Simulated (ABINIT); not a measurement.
HfPbO3:

```xyz
5
Lattice="4.1555 0.0000 0.0000 0.0000 4.1555 0.0000 0.0000 0.0000 4.1555" Properties=species:S:1:pos:R:3 pbc="T T T"
Pb    0.0000    0.0000    0.0000
Hf    2.0777    2.0777    2.0777
O     2.0777    2.0777    0.0000
O     2.0777    0.0000    2.0777
O     0.0000    2.0777    2.0777
```

The cell comes from a database or a generator and needn't be the stable form of this composition.

Base run:

```yaml
Program: ABINIT 10.8.3 (patched build)
Functional: PBEsol
Potentials_or_basis: PseudoDojo NC SR PBEsol v0.4 stringent
Cutoff: 1796 eV
k_mesh: 7 × 7 × 7
Occupations: fermi-dirac, width 0.05 eV
Spin: no spin polarisation
```

Its results: band gap on the k mesh 2.63 eV, indirect (least direct gap 2.75 eV); pressure -4.8 GPa.

Task: The run is repeated on the same cell with these changes: potentials or basis from PseudoDojo NC SR PBEsol v0.4 stringent to PseudoDojo NC SR PBEsol v0.4.1 standard; cutoff from 1796 eV to 1143 eV; valence electrons from 66 to 44. What comes out?

Result: Band gap on the k mesh 2.62 eV, indirect (least direct gap 2.75 eV); pressure -5.9 GPa.

Caveats: spin-orbit coupling is left out, which as a rule narrows the gap of such compounds by several tenths of an eV; an odd mesh through Γ misses points on the zone boundary, where band edges often lie.

Cost: of two timed runs behind this (PBEsol single point; inputs of 5 atoms), the shorter took 99 s of wall time and the longer 10 min, on one thread of Intel Xeon 6975P-C (Granite Rapids). Launch command: `abinit run.abi > log 2>&1`. The hosts were shared, so the times are rough.
